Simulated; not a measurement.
ZrO2 under changes of volume

One of the cells (11.730 Å³/atom); the others are scaled copies at fixed shape and fractional positions:

```
Zr O
1.0
     5.14870    0.00000    0.00000
     0.00000    5.20230    0.00000
    -0.84776    0.00000    5.25516
Zr O
4 8
Direct
  0.27620 0.46030 0.70900
  0.72380 0.96030 0.79100
  0.72380 0.53970 0.29100
  0.27620 0.03970 0.20900
  0.06940 0.16850 0.84630
  0.93060 0.66850 0.65370
  0.93060 0.83150 0.15370
  0.06940 0.33150 0.34630
  0.44900 0.74410 0.97920
  0.55100 0.24410 0.52080
  0.55100 0.25590 0.02080
  0.44900 0.75590 0.47920
```

| Quantity | Value |
| --- | --- |
| Program | unnamed code |
| Functional | PBE |
| Dispersion | D3(BJ) |
| Potentials or basis | built-in PAW |
| Cutoff | 420 eV (not typed: the program's choice for these potentials) |
| k mesh | 5 × 5 × 5 |
| Occupations | fermi-dirac, width 0.05 eV |
| Spin | no spin polarisation |

```csv
volume (Å³/atom),energy over the lowest point (meV/atom),pressure (GPa),gap on the mesh (eV),largest force (eV/Å)
11.026,40.65,18.0,3.92,0.450
11.261,18.85,11.9,3.84,0.311
11.495,5.59,6.3,3.77,0.198
11.730,0.00,1.4,3.69,0.142
11.965,?,?,?,?
12.199,8.94,-7.2,3.55,0.265
12.434,22.14,-10.8,3.48,0.357
```

Problem. What does the run at 11.965 Å³/atom give?

Solution. Energy over the lowest point 1.34 meV/atom; pressure -3.1 GPa; gap on the mesh 3.62 eV; largest force 0.181 eV/Å.

Worked out: A Birch-Murnaghan fit of order 3 (a polynomial in V^(-2/3)) to the other rows has its minimum at 11.80 Å³/atom with B0 = V·E''(V) = 230 GPa and B' = 4.2 at fixed shape and positions, which overstates the stiffness. It gives 1.36 meV/atom at 11.965 Å³/atom, against the run's 1.34, and -dE/dV = -3.1 GPa, against -3.1. A straight line through the other rows of the gap, of slope -3.66 eV per unit of ln V, gives 3.62 eV, against the run's 3.62.

Energies are extrapolated to zero smearing.

Caveats: odd divisions of the mesh miss points on the zone boundary, where band edges often lie, so the gap on the mesh can be too wide.

A mesh can miss the band edges. Spin-orbit coupling on Zr is left out.

Run times: 7 timed runs behind this (PBE+D3(BJ) single point; inputs of 12 atoms) took 8.2 to 12 s of wall time each (median 8.5 s), on 2 threads of Arm Neoverse V2. Launch command: `dft run input.yaml --threads 2 --pin off --max-ram 5120MiB --backend cpu --events-out ev --progress --plain --runs-dir out`. The hosts were shared, so the times are rough. The program was a development build.
